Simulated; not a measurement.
Input and command of a calculation (plane waves; scalar-relativistic PAW potentials unless the input names others):

```yaml
crystal:
  lattice:
    - [-2.069273595, 2.069273595, 6.7924953768]
    - [2.069273595, -2.069273595, 6.7924953768]
    - [2.069273595, 2.069273595, -6.7924953768]
  atoms:
    - { symbol: Rb, position: [0.3547115773, 0.3547115773, 0.0] }
    - { symbol: Rb, position: [0.6452884227, 0.6452884227, 0.0] }
    - { symbol: Zn, position: [0.0, 0.0, 0.0] }
    - { symbol: F, position: [0.1477092388, 0.1477092388, 0.0] }
    - { symbol: F, position: [0.8522907612, 0.8522907612, 0.0] }
    - { symbol: F, position: [0.5, 0.0, 0.5] }
    - { symbol: F, position: [0.0, 0.5, 0.5] }
basis:
  ecutwfc: 420
kpoints:
  mp_grid: { grid: [8, 8, 8] }
hamiltonian:
  xc: pbesol
scf:
  occupations: { method: gaussian, width: 0.02 }
  mixing: { algorithm: anderson, beta: 0.2 }
output:
  forces: true
  eigenvalues: true
  stress: true
```

```bash
dft run input.yaml --threads 2 --pin off --max-ram 5120MiB --backend cpu --events-out ev --progress --plain --runs-dir out
```

Abridged log:
```
Basis set: ecut = 420 eV, 2267 PW (Γ), FFT grids on a1+a3, a2+a3, a3, exchange–correlation on 60×60×100 points (8 copies of the dense FFT grid, shifted against one another)
Bands: 36, of which v1, the nominal top of the filled ones, is band 29 counted from 1 (28 counted from 0)
Symmetry: 16 space group operations
k-points: 59 of 512
SCF iter   1: F=—  HF=-12923.699200 eV  |F-HF|=—  |Δ(HF+E_count)|=         —  Δρ=1.26e-2  dr2=1.16e-1  ethr=1.77e-3  ⟨swp⟩=8.1  Hψ=10700  notcnv=0  defer=3
SCF iter   2: F=—  HF=-12923.676031 eV  |F-HF|=—  |Δ(HF+E_count)|=   2.32e-2  Δρ=7.06e-3  dr2=3.95e-2  ethr=1.99e-4  ⟨swp⟩=2.0  Hψ=2868  notcnv=0  defer=124  κ⁻¹=1.0e0(r=1)
SCF iter   3: F=—  HF=-12923.665788 eV  |F-HF|=—  |Δ(HF+E_count)|=   1.02e-2  Δρ=1.48e-3  dr2=1.00e-3  ethr=6.80e-5  ⟨swp⟩=2.1  Hψ=3859  notcnv=0  defer=65  κ⁻¹=6.7e-5(r=2)
automatic band count: iteration 3 solves 35 bands in place of 36: the levels show a gap, and the empty bands left out lie too high to hold charge; the band table lists the bands solved (type scf.n_extra_bands for more)
SCF iter   4: F=—  HF=-12923.666212 eV  |F-HF|=—  |Δ(HF+E_count)|=   4.24e-4  Δρ=1.12e-3  dr2=1.15e-3  ethr=1.73e-6  ⟨swp⟩=2.0  Hψ=3856  notcnv=0  defer=65  κ⁻¹=3.0e-5(r=3)
SCF iter   5: F=—  HF=-12923.666007 eV  |F-HF|=—  |Δ(HF+E_count)|=   2.05e-4  Δρ=2.39e-4  dr2=4.99e-5  ethr=1.73e-6  ⟨swp⟩=2.2  Hψ=3053  notcnv=0  defer=65  κ⁻¹=2.1e-5(r=4)
SCF iter   6: F=—  HF=-12923.666029 eV  |F-HF|=—  |Δ(HF+E_count)|=   2.24e-5  Δρ=9.50e-5  dr2=4.29e-6  ethr=8.60e-8  ⟨swp⟩=2.0  Hψ=3059  notcnv=0  defer=65  κ⁻¹=2.4e-7(r=5)
SCF iter   7: F=—  HF=-12923.666038 eV  |F-HF|=—  |Δ(HF+E_count)|=   8.84e-6  Δρ=6.44e-5  dr2=2.53e-6  ethr=7.39e-9  ⟨swp⟩=2.0  Hψ=3590  notcnv=0  defer=65  κ⁻¹=8.2e-8(r=6)
SCF iter   8: F=—  HF=-12923.666040 eV  |F-HF|=—  |Δ(HF+E_count)|=   1.51e-6  Δρ=2.63e-5  dr2=5.66e-7  ethr=4.37e-9  ⟨swp⟩=2.0  Hψ=3447  notcnv=0  defer=65  κ⁻¹=7.9e-8(r=7)
SCF iter   9: F=—  HF=-12923.666040 eV  |F-HF|=—  |Δ(HF+E_count)|=   1.52e-7  Δρ=1.40e-5  dr2=1.43e-7  ethr=9.75e-10  ⟨swp⟩=2.1  Hψ=3000  notcnv=0  defer=65  κ⁻¹=5.4e-9(r=7)
SCF iter  10: F=-12923.666040 eV  HF=-12923.666040 eV  |F-HF|=1.15e-8  |Δ(HF+E_count)|=   2.07e-9  Δρ=3.22e-6  dr2=7.08e-9  ethr=1.72e-10  ⟨swp⟩=8.6  Hψ=8282  notcnv=0
SCF 1 converged in 10 iterations: F = -12923.666040 eV  dr2 = 7.08e-9
SCF converged after 10 iterations
Stability not checked: this state was not tested for a lower state beside it, because the mixer in use, unlike msr1, does not test its closes by its own steps (another_mixer; see scf.mixing.algorithm and scf.lower_state_search)
Free energy (F): -12923.666040 eV
Harris-Foulkes:  -12923.666040 eV  (|F-HF|=1.15e-8)
Internal energy: -12923.666040 eV  (E = F + TS)
E sigma→0 (E₀):  -12923.666040 eV
Fermi energy:    5.786071 eV
--- Forces (eV/Å), atoms counted from 1 ---
  atom   1  Rb     0.00000000     0.00000000     0.00017658
  atom   2  Rb     0.00000000     0.00000000    -0.00017658
  atom   3  Zn     0.00000000     0.00000000     0.00000000
  atom   4  F      0.00000000     0.00000000    -0.00034818
  atom   5  F      0.00000000     0.00000000     0.00034818
  atom   6  F      0.00000000     0.00000000     0.00000000
  atom   7  F      0.00000000     0.00000000     0.00000000
--- Stress (GPa, compression-positive) ---
        0.009010       0.000000       0.000000
        0.000000       0.009010       0.000000
        0.000000       0.000000      -0.011813
  P = ⅓ Tr σ = 0.0021 GPa (0.021 kbar)
```

Apart from outputs, empty bands and the relaxation, which only the reference makes, the input differs from a reference run on usual settings in scf.mixing.algorithm: not typed → "anderson"; scf.mixing.beta: not typed → 0.2. The reference, at the same geometry, ended its own course with pressure 0.00 GPa, largest force 0.000 eV/Å, gap on the mesh 4.36 eV. This run converged in 10 SCF iterations with an energy at zero smearing within 0.01 meV/atom of the reference's, pressure 0.00 GPa, largest force 0.000 eV/Å, gap on the mesh 4.36 eV.

The run took 8.6 s on 2 threads of Arm Neoverse V1, with other jobs on the host, peak memory 0.48 GiB.